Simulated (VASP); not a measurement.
# Te2Mo (P6_3/mmc) in VASP: settings compared

The runs below take Te2Mo through relaxation of cell and atoms, with PBE+D3(BJ), PBE.

All numbers are computed with VASP 6.6.1; they aren't measurements. Logs are shortened: lines on timing, memory, paths and dates and some standing lists are left out, and cuts for length are marked.

### 1 Starting point

The structure is hexagonal, space group P6_3/mmc (No. 194). Conventional cell: a = 3.518 Å, b = 3.518 Å, c = 13.974 Å, α = 90.00°, β = 90.00°, γ = 120.00°. Te (site symmetry 3m) has 3 Mo at 2.72 Å as nearest neighbours. Around Mo (site symmetry -6m2) lie 6 Te at 2.72 Å.

### 2 Relaxation of cell and atoms, PBE+D3(BJ)

The input, INCAR:

```
SYSTEM = Te2Mo
ALGO     = Normal         ! electronic algorithm
EDIFF    = 1E-6           ! SCF threshold, eV
EDIFFG   = -0.01          ! ionic threshold
ENCUT    = 600            ! plane-wave cutoff, eV
GGA      = PE             ! functional
IBRION   = 2              ! ionic algorithm
ISIF     = 3              ! what is computed and relaxed
ISMEAR   = 0              ! smearing method
IVDW     = 12             ! dispersion correction
KPAR     = 4            
LASPH    = .True.         ! aspherical terms in the spheres
LCHARG   = .False.        ! write CHGCAR
LREAL    = .False.        ! projectors in reciprocal space
LWAVE    = .False.        ! write WAVECAR
NELM     = 80             ! most SCF steps
NSW      = 90             ! ionic steps
PREC     = Accurate       ! precision mode
SIGMA    = 0.03           ! smearing width, eV
```

The input, KPOINTS:

```
k-points
0
Gamma
  9 9 2
  0 0 0
```

The input, POSCAR:

```
Te2Mo
1.0
    3.5182000000      0.0000000000      0.0000000000
   -1.7591000000      3.0468505756      0.0000000000
    0.0000000000      0.0000000000     13.9736000000
Te Mo
4 2
Direct
    0.3333333333      0.6666666667      0.6210000000
    0.6666666667      0.3333333333      0.1210000000
    0.3333333333      0.6666666667      0.8790000000
    0.6666666667      0.3333333333      0.3790000000
    0.3333333333      0.6666666667      0.2500000000
    0.6666666667      0.3333333333      0.7500000000
```

Potentials or basis: VASP PAW PBE potentials, release 64 (Te, Mo_sv).

Started as:

```sh
$ cat potpaw_PBE.64/Te/POTCAR potpaw_PBE.64/Mo_sv/POTCAR > POTCAR
$ mpirun -np 4 vasp_std > vasp.out
```

OUTCAR:

```text
SYSTEM = Te2Mo
   EDIFF = 1E-6
   EDIFFG = -0.01
   ENCUT = 600
   GGA = PE
   IBRION = 2
   ISIF = 3
   ISMEAR = 0
   IVDW = 12
   LASPH = .True.
   LREAL = .False.
   NELM = 80
   NSW = 90
   PREC = Accurate
 IVDW          = 12

 ion  position               nearest neighbor table
   1  0.333  0.667  0.621-   6 2.72   6 2.72   6 2.72   3 3.61
   2  0.667  0.333  0.121-   5 2.72   5 2.72   5 2.72   4 3.61
   3  0.333  0.667  0.879-   6 2.72   6 2.72   6 2.72   1 3.61
   4  0.667  0.333  0.379-   5 2.72   5 2.72   5 2.72   2 3.61
   5  0.333  0.667  0.250-   2 2.72   4 2.72   2 2.72   4 2.72   2 2.72   4 2.72
   6  0.667  0.333  0.750-   1 2.72   3 2.72   1 2.72   3 2.72   1 2.72   3 2.72

  LATTYP: Found a hexagonal cell.
 ALAT       =     3.5182000000
 C/A-ratio  =     3.9718037633

  Lattice vectors:

 A1 = (   3.5182000000,   0.0000000000,   0.0000000000)
 A2 = (  -1.7591000000,   3.0468505756,   0.0000000000)
 A3 = (   0.0000000000,   0.0000000000,  13.9736000000)

Analysis of symmetry for initial positions (statically):
=====================================================================
 Subroutine PRICEL returns:
 Original cell was already a primitive cell.

 Routine SETGRP: Setting up the symmetry group for a
 hexagonal supercell.

 Subroutine GETGRP returns: Found 24 space group operations
 (whereof 12 operations were pure point group operations)
 out of a pool of 24 trial point group operations.

The static configuration has the point symmetry D_3d.
 The point group associated with its full space group is D_6h.

Analysis of symmetry for dynamics (positions and initial velocities):
=====================================================================
 Subroutine PRICEL returns:
 Original cell was already a primitive cell.

 Routine SETGRP: Setting up the symmetry group for a
 hexagonal supercell.

 Subroutine GETGRP returns: Found 24 space group operations
 (whereof 12 operations were pure point group operations)
 out of a pool of 24 trial point group operations.

The dynamic configuration has the point symmetry D_3d.
 The point group associated with its full space group is D_6h.

 Subroutine INISYM returns: Found 24 space group operations
 (whereof 12 operations are pure point group operations),
 and found     1 'primitive' translations

----------------------------------------------------------------------------------------

                                     Primitive cell

  volume of cell :     149.7890

  direct lattice vectors                    reciprocal lattice vectors
     3.518200000  0.000000000  0.000000000     0.284236257  0.164103880  0.000000000
    -1.759100000  3.046850576  0.000000000     0.000000000  0.328207759  0.000000000
     0.000000000  0.000000000 13.973600000     0.000000000  0.000000000  0.071563520

  length of vectors
     3.518200000  3.518200000 13.973600000     0.328207759  0.328207759  0.071563520

  position of ions in fractional coordinates (direct lattice)
     0.333333333  0.666666667  0.621000000
     0.666666667  0.333333333  0.121000000
     0.333333333  0.666666667  0.879000000
     0.666666667  0.333333333  0.379000000
     0.333333333  0.666666667  0.250000000
     0.666666667  0.333333333  0.750000000

  ion indices of the primitive-cell ions
   primitive index   ion index
                 1           1
                 2           2
                 3           3
                 4           4
                 5           5
                 6           6

----------------------------------------------------------------------------------------

 KPOINTS: k-points

Automatic generation of k-mesh.
 Grid dimensions read from file:
 generate k-points for:    9    9    2

 Generating k-lattice:

  Cartesian coordinates                     Fractional coordinates (reciprocal lattice)
     0.031581806  0.018233764  0.000000000     0.111111111  0.000000000  0.000000000
     0.000000000  0.036467529  0.000000000     0.000000000  0.111111111  0.000000000
     0.000000000  0.000000000  0.035781760     0.000000000  0.000000000  0.500000000

  Length of vectors
     0.036467529  0.036467529  0.035781760

  Shift w.r.t. Gamma in fractional coordinates (k-lattice)
     0.000000000  0.000000000  0.000000000

 Subroutine IBZKPT returns following result:
 ===========================================

 Found     24 irreducible k-points:

 Following reciprocal coordinates:
            Coordinates               Weight
  0.000000  0.000000  0.000000      1.000000
  0.111111  0.000000  0.000000      6.000000
  0.222222 -0.000000  0.000000      6.000000
  0.333333  0.000000  0.000000      6.000000
  0.444444 -0.000000  0.000000      6.000000
  0.111111  0.111111  0.000000      6.000000
[... 16 lines left out ...]
  0.333333  0.222222  0.500000     12.000000
  0.333333  0.333333  0.500000      2.000000
   k-points           NKPTS =     24   k-points in BZ     NKDIM =     24   number of bands    NBANDS=     31
   number of dos      NEDOS =    301   number of ions     NIONS =      6
   total plane-waves  NPLWV =  87808
   dimension x,y,z NGX =    28 NGY =   28 NGZ =  112
   dimension x,y,z NGXF=    56 NGYF=   56 NGZF=  224
   ions per type =               4   2
   NGX,Y,Z   is equivalent  to a cutoff of  13.23, 13.23, 13.32 a.u.
   NGXF,Y,Z  is equivalent  to a cutoff of  26.46, 26.46, 26.65 a.u.
 SYSTEM =  Te2Mo
   PREC   = accura    normal or accurate (medium, high low for compatibility)
   ISTART =      0    job   : 0-new  1-cont  2-samecut
   ICHARG =      2    charge: 1-file 2-atom 10-const
   ISPIN  =      1    spin polarized calculation?
   LNONCOLLINEAR =      F non collinear calculations
   LSORBIT =      F    spin-orbit coupling
   LASPH  =      T    aspherical Exc in radial PAW
   ENCUT  =  600.0 eV  44.10 Ry    6.64 a.u.   7.03  7.03 27.91*2*pi/ulx,y,z
   NELM   =     80;   NELMIN=  2; NELMDL= -5     # of ELM steps
   EDIFF  = 0.1E-05   stopping-criterion for ELM
   LREAL  =      F    real-space projection
   EDIFFG = -.1E-01   stopping-criterion for IOM
   NSW    =     90    number of steps for IOM
   IBRION =      2    ionic relax: 0-MD 1-quasi-New 2-CG
   NFREE  =      1    steps in history (QN), initial steepest desc. (CG)
   ISIF   =      3    stress and relaxation
   ISYM   =      2    0-nonsym 1-usesym 2-fastsym
   POTIM  = 0.5000    time-step for ionic-motion
   TEBEG  =    0.0;   TEEND  =   0.0 temperature during run
   PSTRESS=    0.0 pullay stress
   NELECT =      52.0000    total number of electrons
   NUPDOWN=      -1.0000    fix difference up-down
   EMIN   =  10.00;   EMAX   =-10.00  energy-range for DOS
   EFERMI =   0.00;   METHOD = LEGACY
   ISMEAR =     0;   SIGMA  =   0.03  broadening in eV -4-tet -1-fermi 0-gaus
   EFERMI_NEDOS =   21; number of points for ismear=-14 and -15
   IALGO  =     38    algorithm
   IMIX   =      4    mixing-type and parameters
     AMIX     =   0.40;   BMIX     =  1.00
     AMIX_MAG =   1.60;   BMIX_MAG =  1.00
  volume/ion in A,a.u.               =      24.96       168.47
  Fermi-wavevector in a.u.,A,eV,Ry     =   1.150578  2.174277 18.011787  1.323829
  Thomas-Fermi vector in A             =   2.287241
   LORBIT       =      0    0 simple, 1 ext, 2 COOP (PROOUT), +10 PAW based schemes
   GGA     = PE    functional components
   LHFCALC =     F    Hartree Fock is set to
   AEXX    =    0.0000 exact exchange contribution
   IVDW    =    12    specifies the selected vdW correction
   LEPSILON=     F    determine dielectric tensor
   LRPA    =     F    only Hartree local field effects (RPA)
 conjugate gradient relaxation of ions
 non-spin polarized calculation
 Gauss-broadening in eV      SIGMA  =   0.03
  energy-cutoff  :      600.00
  volume of cell :      149.79
 maximum number of plane-waves:      5038
   NGX = 15   NGY = 15   NGZ = 55

--------------------------------------- Ionic step        1  -------------------------------------------

 number of electron      52.0000001 magnetization

 Free energy of the ion-electron system (eV)
  ---------------------------------------------------
  ext. energy  EPLUGINS =         0.00000000
  ---------------------------------------------------
  free energy    TOTEN  =       -35.98684795 eV

  energy without entropy =      -35.98684795  energy(sigma->0) =      -35.98684795

------------------------ aborting loop because EDIFF is reached ----------------------------------------

 Edisp (eV)   -3.21953

 E8    (eV) :    -1.4845

  FORCE on cell =-STRESS in cart. coord.  units (eV):
  Direction    XX          YY          ZZ          XY          YZ          ZX
  --------------------------------------------------------------------------------------
  -------------------------------------------------------------------------------------
  Total      -0.76858    -0.76858    -0.06001     0.00000     0.00000     0.00000
  in kB      -8.22086    -8.22086    -0.64191     0.00000     0.00000     0.00000
  external pressure =       -5.69 kB  Pullay stress =        0.00 kB
[... 109 lines left out ...]
  FREE ENERGIE OF THE ION-ELECTRON SYSTEM (eV)
  ---------------------------------------------------
  free  energy   TOTEN  =       -39.2170381376 eV

  energy  without entropy=      -39.2170381376  energy(sigma->0) =      -39.21703814

[... ionic steps 4 to 8 ...]

--------------------------------------- Ionic step        9  -------------------------------------------

 number of electron      51.9999998 magnetization

------------------------ aborting loop because EDIFF is reached ----------------------------------------

 Edisp (eV)   -3.32711

 E8    (eV) :    -1.5330
[... 77 lines left out ...]
  energy  without entropy=      -39.2316938682  energy(sigma->0) =      -39.23169387

--------------------------------------- Ionic step       11  -------------------------------------------

 number of electron      51.9999998 magnetization

 Free energy of the ion-electron system (eV)
  ---------------------------------------------------
  ext. energy  EPLUGINS =         0.00000000
  ---------------------------------------------------
  free energy    TOTEN  =       -35.90506515 eV

  energy without entropy =      -35.90506515  energy(sigma->0) =      -35.90506515

 E-fermi :   8.8496     XC(G=0): -10.6463

 val. band max:        8.6430912341   @ k =   0.0000   0.0000   0.0000
 cond. band min:       9.3083394013   @ k =   0.2222   0.2222   0.0000
 fundamental gap:      0.6652481672
 Fermi energy:         8.8495662914

 k-point     1 :       0.0000    0.0000    0.0000
  band No.  band energies     occupation
      1     -52.2104      2.00000
      2     -52.2104      2.00000
      3     -26.3885      2.00000
      4     -26.3884      2.00000
      5     -26.2464      2.00000
      6     -26.2464      2.00000
[... 842 lines left out ...]
  FREE ENERGIE OF THE ION-ELECTRON SYSTEM (eV)
  ---------------------------------------------------
  free  energy   TOTEN  =       -39.2317476202 eV

  energy  without entropy=      -39.2317476202  energy(sigma->0) =      -39.23174762

 reached required accuracy - stopping structural energy minimisation
```

Run time: 5.9 min. Hardware: 4 MPI ranks of Intel Xeon Platinum 8488C (Sapphire Rapids), shared host; peak memory 0.38 GiB.

Results:

| Item | Value |
| --- | --- |
| Free energy | -39.2317 eV |
| Relaxed volume | 24.15 Å³/atom |
| Relaxed cell | a = 3.496 Å, b = 3.496 Å, c = 13.695 Å, α = 90.00°, β = 90.00°, γ = 120.00° |
| Space group after relaxing (to 0.05 Å) | P6_3/mmc (No. 194) |
| Energy gained by relaxing | 4.2 meV/atom |
| Ionic steps | 11 |
| Pressure after relaxing | 0.0 GPa |
| Band gap on the k mesh | 0.67 eV, indirect (least direct gap 1.03 eV) |
| Dispersion energy per atom | -0.554 eV |

Forces in eV/Å, atoms in the order of the input:
```
Te   0.000  0.000 -0.003
Te   0.000  0.000 -0.003
Te   0.000  0.000  0.003
Te   0.000  0.000  0.003
Mo   0.000  0.000  0.000
Mo   0.000  0.000  0.000
```

The path:
```
step  energy change (eV)  largest force (eV/Å)  pressure (GPa)  volume (Å³)
   1              0.0000                0.1801           -0.57       149.79
   2             -0.0099                0.1781            0.16       147.87
   3             -0.0107                0.1781            0.42       147.15
   4             -0.0138                0.0446           -0.52       147.26
   5             -0.0143                0.0147           -0.27       147.23
   6             -0.0201                0.0145           -0.19       146.48
   7             -0.0252                0.0121           -0.01       145.13
   8             -0.0254                0.0107            0.04       144.86
   9             -0.0254                0.0111            0.03       144.91
  10             -0.0253                0.0168           -0.11       144.97
  11             -0.0254                0.0027           -0.01       144.93
```

Final structure:
```
CELL_PARAMETERS angstrom
3.49568 0.00000 0.00000
-1.74784 3.02735 0.00000
0.00000 0.00000 13.69484
ATOMIC_POSITIONS crystal
Te 0.33333 0.66667 0.61724
Te 0.66667 0.33333 0.11724
Te 0.33333 0.66667 0.88276
Te 0.66667 0.33333 0.38276
Mo 0.33333 0.66667 0.25000
Mo 0.66667 0.33333 0.75000
```

Levels at points of the mesh, in eV from the valence-band top:
```csv
k point,band 22,band 23,band 24,band 25,band 26,band 27,band 28,band 29,band 30,band 31
"(0.00, 0.00, 0.00)",-1.06,-1.01,-1.01,-0.17,0.00,2.87,2.87,3.06,3.06,3.07
"(0.00, 0.00, 0.50)",-1.04,-1.04,-1.04,-0.05,-0.05,2.91,2.91,2.91,2.91,3.29
```

Caveat: spin-orbit coupling is left out, which moves the levels of the heavy elements; an odd mesh through Γ misses points on the zone boundary, where band edges often lie. A hybrid or GW would open this gap; PBE tends to underestimate it.

### 3 Relaxation of cell and atoms, PBE+D3(BJ)

This run uses another cell than the first one, of 24.15 Å³/atom, 0.968 times its volume.

Changes to INCAR since step 2:

```diff
@@ -2,4 +2,4 @@
 ALGO     = Normal         ! electronic algorithm
-EDIFF    = 1E-6           ! SCF threshold, eV
-EDIFFG   = -0.01          ! ionic threshold
+EDIFF    = 1E-7           ! SCF threshold, eV
+EDIFFG   = -0.005         ! ionic threshold
 ENCUT    = 600            ! plane-wave cutoff, eV
```

KPOINTS is that of step 2.

The input, POSCAR:

```
Te2Mo                                   
1.0
    3.4956786070     -0.0000000000      0.0000000000
   -1.7478393035      3.0273464772     -0.0000000000
   -0.0000000000     -0.0000000000     13.6948374266
  Te              Mo            
     4     2
Direct
     0.3333333332999970    0.6666666667000030    0.6172428416304346
     0.6666666667000030    0.3333333332999970    0.1172428416304346
     0.3333333332999970    0.6666666667000030    0.8827571583695654
     0.6666666667000030    0.3333333332999970    0.3827571583695654
     0.3333333332999970    0.6666666667000030    0.2500000000000000
     0.6666666667000030    0.3333333332999970    0.7500000000000000
```

Potentials or basis: VASP PAW PBE potentials, release 64 (Te, Mo_sv).

Started as:

```sh
$ cat potpaw_PBE.64/Te/POTCAR potpaw_PBE.64/Mo_sv/POTCAR > POTCAR
$ mpirun -np 4 vasp_std > vasp.out
```

Run time: 69 s. Hardware: 4 MPI ranks of Intel Xeon Platinum 8488C (Sapphire Rapids), shared host; peak memory 0.35 GiB.

It converged, with:

| Property | Result |
| --- | --- |
| Free energy | -39.2306 eV |
| Pressure after relaxing | 0.0 GPa |
| Largest force after relaxing | 0.003 eV/Å |
| Band gap on the k mesh | 0.67 eV, indirect (least direct gap 1.03 eV) |
| Dispersion energy per atom | -0.554 eV |

Forces on the atoms (eV/Å):
```
Te   0.000  0.000 -0.003
Te   0.000  0.000 -0.003
Te   0.000  0.000  0.003
Te   0.000  0.000  0.003
Mo   0.000  0.000  0.000
Mo   0.000  0.000  0.000
```

Final structure:
```cif
data_structure
_symmetry_space_group_name_H-M 'P 1'
_symmetry_Int_Tables_number 1
_cell_length_a 3.4957
_cell_length_b 3.4957
_cell_length_c 13.6948
_cell_angle_alpha 90.000
_cell_angle_beta 90.000
_cell_angle_gamma 120.000
_cell_volume 144.93
loop_
_atom_site_label
_atom_site_type_symbol
_atom_site_fract_x
_atom_site_fract_y
_atom_site_fract_z
_atom_site_occupancy
Te1 Te 0.33333 0.66667 0.61724 1
Te2 Te 0.66667 0.33333 0.11724 1
Te3 Te 0.33333 0.66667 0.88276 1
Te4 Te 0.66667 0.33333 0.38276 1
Mo1 Mo 0.33333 0.66667 0.25000 1
Mo2 Mo 0.66667 0.33333 0.75000 1
```

Levels at points of the mesh, in eV from the valence-band top:
| k point | band 23 | band 24 | band 25 | band 26 | band 27 | band 28 | band 29 | band 30 |
| --- | --- | --- | --- | --- | --- | --- | --- | --- |
| (0.00, 0.00, 0.00) | -1.01 | -1.01 | -0.17 | 0.00 | 2.87 | 2.87 | 3.06 | 3.06 |
| (0.00, 0.00, 0.50) | -1.04 | -1.04 | -0.05 | -0.05 | 2.91 | 2.91 | 2.91 | 2.91 |

Caveat: the relaxation stopped at its first step, so nothing moved; spin-orbit coupling is left out, which moves the levels of the heavy elements; an odd mesh through Γ misses points on the zone boundary, where band edges often lie.

[end of part 1 of 2]
